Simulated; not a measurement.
## CrCuSe2: the effect of functional

The system is CrCuSe2.

```
Se Cu Cr
1.0
     1.81316    1.04683    6.36940
    -1.81316    1.04683    6.36940
     0.00000   -2.09366    6.36940
Se Cu Cr
2 1 1
Cartesian
  0.0000 0.0000 4.9872
  0.0000 0.0000 14.1210
  0.0000 0.0000 16.3566
  0.0000 0.0000 0.0000
```

The cell isn't the ideal one: volume scaled by 0.96.

Alike in all runs:

```yaml
Program: an electronic-structure code
Task: single point
Potentials_or_basis: built-in PAW
k_mesh: 9 × 9 × 9
Occupations: fermi-dirac, width 0.05 eV
Spin: collinear spin, ferromagnetic start
Starting_moments: "[0.0, 0.0, 0.6, 3.0] μB"
```

| functional | cutoff | gap on the mesh (eV) | pressure (GPa) | moment (μB) | largest force (eV/Å) |
| --- | --- | --- | --- | --- | --- |
| LDA | 420 eV (not typed: the program's choice for these potentials) | none | -2.7 | 2.96 | 0.79 |
| PBEsol | 420 eV (not typed: the program's choice for these potentials) | 0.04 | 0.8 | 2.99 | 0.79 |
| r2SCAN | 500 eV (not typed: the program's choice for these potentials) | ? | ? | ? | ? |

**Question.** What does the run with functional r2SCAN give?

**Answer.** gap on the mesh 0.27 eV; pressure 5.0 GPa; moment 3.00 μB; largest force 0.97 eV/Å.

Caveats: only a ferromagnetic start was run, and an antiferromagnetic order may lie lower in energy; the PAW data sets come from PBE, with cores solved anew for the run's functional, which leaves a small shift of forces and pressure; odd divisions of the mesh miss points on the zone boundary, where band edges often lie, so the gap on the mesh can be too wide (some runs); the magnetic or orbital state may not be the lowest (some runs).

A k mesh can miss the band edges.

A gap of «none» marks a metal or a gap under the smearing width.

Wall-clock times with 4 atoms in the input: LDA single point, 55 s; PBEsol single point, 76 s; r2SCAN single point, 1.7 min. They ran on 2 threads of AMD EPYC 7R43 (Zen 3). Launch command: `dft run input.yaml --threads 2 --pin off --max-ram 5632MiB --backend cpu --events-out ev --progress --plain --runs-dir out`. The times give a sense of scale, and aren't a controlled comparison. The hosts were shared, and the program was a development build.
